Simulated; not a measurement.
Geometry optimisation: input, command and trajectory.

```yaml
crystal:
  lattice:
    - [1.445, -4.6565, 0.0]
    - [1.445, 4.6565, 0.0]
    - [0.0, 0.0, 7.258]
  atoms:
    - { symbol: Re, position: [0.5738, 0.4262, 0.75] }
    - { symbol: Re, position: [0.4262, 0.5738, 0.25] }
    - { symbol: Re, position: [0.8655, 0.1345, 0.562] }
    - { symbol: Re, position: [0.1345, 0.8655, 0.062] }
    - { symbol: Re, position: [0.1345, 0.8655, 0.438] }
    - { symbol: Re, position: [0.8655, 0.1345, 0.938] }
    - { symbol: B, position: [0.256, 0.744, 0.75] }
    - { symbol: B, position: [0.744, 0.256, 0.25] }
basis:
  ecutwfc: 420
kpoints:
  mp_grid: { grid: [6, 6, 4] }
hamiltonian:
  xc: pbe
scf:
  occupations: { method: gaussian, width: 0.1 }
  lower_state_search: "off"
output:
  forces: true
  stress: true
  eigenvalues: true
relax:
  adjacent_minimum: "off"
  f_tol: 0.04
  max_steps: 70
  cell: { stress_tol: 0.4 }
```

```bash
dft run input.yaml --threads 1 --pin off --max-ram 2560MiB --backend cpu --events-out ev --progress --plain --runs-dir out
```

All numbers below come from an electronic-structure code, DFT PBE, scalar-relativistic, plane waves, PAW.

Of 6 frames 6 are shown, positions in Å and forces in eV/Å; the SCF threshold varies from step to step. Steps run on the plane waves of an earlier cell, with a Pulay correction in the pressure. The basis is chosen afresh for the last frame, the zero of the energies, and at times for earlier ones too; energy and pressure step there, also at an unchanged geometry. The mark taken_back stands on steps that the optimiser undid.

```xyz
8
Lattice="1.4450 -4.6565 0.0000 1.4450 4.6565 0.0000 0.0000 0.0000 7.2580" Properties=species:S:1:pos:R:3:forces:R:3 pbc="T T T" step=1 free_energy_over_end_meV_per_atom=11.51 pressure_GPa=9.24
Re    1.4450   -0.6873    5.4435    0.0000   -0.1799    0.0000
Re    1.4450    0.6873    1.8145    0.0000    0.1799    0.0000
Re    1.4450   -3.4039    4.0790    0.0000   -0.1600    0.2911
Re    1.4450    3.4039    0.4500    0.0000    0.1600    0.2911
Re    1.4450    3.4039    3.1790    0.0000    0.1600   -0.2911
Re    1.4450   -3.4039    6.8080    0.0000   -0.1600   -0.2911
B     1.4450    2.2724    5.4435    0.0000    0.1918    0.0000
B     1.4450   -2.2724    1.8145    0.0000   -0.1918    0.0000
8
Lattice="1.4791 -4.7598 0.0000 1.4791 4.7598 0.0000 0.0000 0.0000 7.4084" Properties=species:S:1:pos:R:3:forces:R:3 pbc="T T T" step=2 free_energy_over_end_meV_per_atom=27.57 pressure_GPa=-13.31 taken_back
Re    1.4791   -0.7577    5.5563    0.0000    0.4288    0.0000
Re    1.4791    0.7577    1.8521    0.0000   -0.4288    0.0000
Re    1.4791   -3.4849    4.2003    0.0000   -0.2133   -0.1635
Re    1.4791    3.4849    0.4961    0.0000    0.2133   -0.1635
Re    1.4791    3.4849    3.2081    0.0000    0.2133    0.1635
Re    1.4791   -3.4849    6.9123    0.0000   -0.2133    0.1635
B     1.4791    2.3193    5.5563    0.0000    0.1122    0.0000
B     1.4791   -2.3193    1.8521    0.0000   -0.1122    0.0000
8
Lattice="1.4558 -4.6976 0.0000 1.4558 4.6976 0.0000 0.0000 0.0000 7.3387" Properties=species:S:1:pos:R:3:forces:R:3 pbc="T T T" step=3 free_energy_over_end_meV_per_atom=0.83 pressure_GPa=-1.05
Re    1.4558   -0.7105    5.5040    0.0000   -0.0062    0.0000
Re    1.4558    0.7105    1.8347    0.0000    0.0062    0.0000
Re    1.4558   -3.4395    4.1436    0.0000   -0.1045    0.0680
Re    1.4558    3.4395    0.4743    0.0000    0.1045    0.0680
Re    1.4558    3.4395    3.1950    0.0000    0.1045   -0.0680
Re    1.4558   -3.4395    6.8643    0.0000   -0.1045   -0.0680
B     1.4558    2.2989    5.5040    0.0000    0.0916    0.0000
B     1.4558   -2.2989    1.8347    0.0000   -0.0916    0.0000
8
Lattice="1.4543 -4.6958 0.0000 1.4543 4.6958 0.0000 0.0000 0.0000 7.3359" Properties=species:S:1:pos:R:3:forces:R:3 pbc="T T T" step=4 free_energy_over_end_meV_per_atom=0.49 pressure_GPa=-0.37
Re    1.4543   -0.7093    5.5019    0.0000   -0.0207    0.0000
Re    1.4543    0.7093    1.8340    0.0000    0.0207    0.0000
Re    1.4543   -3.4405    4.1442    0.0000   -0.0465    0.0366
Re    1.4543    3.4405    0.4762    0.0000    0.0465    0.0366
Re    1.4543    3.4405    3.1917    0.0000    0.0465   -0.0366
Re    1.4543   -3.4405    6.8596    0.0000   -0.0465   -0.0366
B     1.4543    2.3015    5.5019    0.0000    0.0592    0.0000
B     1.4543   -2.3015    1.8340    0.0000   -0.0592    0.0000
8
Lattice="1.4528 -4.6965 0.0000 1.4528 4.6965 0.0000 0.0000 0.0000 7.3357" Properties=species:S:1:pos:R:3:forces:R:3 pbc="T T T" step=5 free_energy_over_end_meV_per_atom=0.37 pressure_GPa=0.03
Re    1.4528   -0.7094    5.5018    0.0000   -0.0134    0.0000
Re    1.4528    0.7094    1.8339    0.0000    0.0134    0.0000
Re    1.4528   -3.4433    4.1469    0.0000    0.0040   -0.0017
Re    1.4528    3.4433    0.4790    0.0000   -0.0040   -0.0017
Re    1.4528    3.4433    3.1888    0.0000   -0.0040    0.0017
Re    1.4528   -3.4433    6.8567    0.0000    0.0040    0.0017
B     1.4528    2.3063    5.5018    0.0000    0.0136    0.0000
B     1.4528   -2.3063    1.8339    0.0000   -0.0136    0.0000
8
Lattice="1.4528 -4.6965 0.0000 1.4528 4.6965 0.0000 0.0000 0.0000 7.3357" Properties=species:S:1:pos:R:3:forces:R:3 pbc="T T T" step=6 free_energy_over_end_meV_per_atom=0.00 pressure_GPa=0.03
Re    1.4528   -0.7094    5.5018    0.0000   -0.0135    0.0000
Re    1.4528    0.7094    1.8339    0.0000    0.0135    0.0000
Re    1.4528   -3.4433    4.1469    0.0000    0.0040   -0.0016
Re    1.4528    3.4433    0.4790    0.0000   -0.0040   -0.0016
Re    1.4528    3.4433    3.1888    0.0000   -0.0040    0.0016
Re    1.4528   -3.4433    6.8567    0.0000    0.0040    0.0016
B     1.4528    2.3063    5.5018    0.0000    0.0137    0.0000
B     1.4528   -2.3063    1.8339    0.0000   -0.0137    0.0000
```

It took 64 s on 1 thread of Intel(R) Xeon(R) Platinum 8488C (Sapphire Rapids) (shared host), peak memory 0.53 GiB.

The k mesh is coarse. Spin–orbit coupling is left out, which can shift energies with elements as heavy as these.